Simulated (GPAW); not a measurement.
**Fe: single point with PBE+D4+U**

Fe:

```xyz
2
Lattice="2.4342 0.0000 0.0000 -1.2171 2.1080 0.0000 0.0000 0.0000 3.8419" Properties=species:S:1:pos:R:3 pbc="T T T"
Fe    1.2171    0.7027    2.8815
Fe    0.0000    1.4054    0.9605
```

This isn't the form of Fe at room conditions, which is bcc.

| Property | Result |
| --- | --- |
| Program | GPAW 26.7.0 |
| Task | single point |
| Functional | PBE |
| Dispersion | D4 |
| Potentials or basis | GPAW PAW data sets (gpaw-data 1.2.1) |
| Cutoff | 600 eV |
| Basis | pw |
| k mesh | 12 × 12 × 7 |
| Occupations | methfessel-paxton, width 0.2 eV |
| Spin | collinear spin, ferrimagnetic start |
| Starting moments | [3.0, -1.5] μB |
| Hubbard terms | Fe d U = 5 eV |

The pressure is 83.7 GPa, the band gap on the k mesh is none (metal or under the smearing width) and the net moment is 0.00 μB per cell. The site moments are Fe +3.02, -3.02 μB and the dispersion energy per atom is -0.403 eV.

Stress tensor (GPa, compression positive):
```
 68.32   0.00   0.00
  0.00  68.32   0.00
  0.00   0.00 114.60
```

Levels at points of the mesh, in eV from the Fermi level:
Spin up:
| k point | band 6 | band 7 | band 8 | band 9 | band 10 | band 11 |
| --- | --- | --- | --- | --- | --- | --- |
| (0.00, 0.00, 0.00) | -4.74 | -1.36 | -0.68 | 0.04 | 0.04 | 2.63 |
| (0.50, 0.50, 0.00) | -3.11 | -1.24 | -0.80 | 1.44 | 2.39 | 2.96 |
Spin down:
| k point | band 4 | band 5 | band 6 | band 7 | band 8 | band 9 | band 10 | band 11 | band 12 | band 13 |
| --- | --- | --- | --- | --- | --- | --- | --- | --- | --- | --- |
| (0.00, 0.00, 0.00) | -5.38 | -4.74 | -4.74 | -1.36 | -0.68 | 0.04 | 0.04 | 2.63 | 2.63 | 8.97 |
| (0.50, 0.50, 0.00) | -5.33 | -3.44 | -3.11 | -1.24 | -0.80 | 1.44 | 2.39 | 2.96 | 5.72 | 10.36 |

Run time: 57 s on 1 thread of Intel(R) Xeon(R) 6975P-C (Granite Rapids) (shared host), peak memory 0.19 GiB.

Caveat: the pressure on the cell as given is tens of GPa; this smearing can pin the Fermi level at a band edge; pairwise dispersion overbinds metals, which lowers pressure and volume; the U is typed as a test and isn't derived for this compound. The state reached can hang on the start; a lower one may exist.
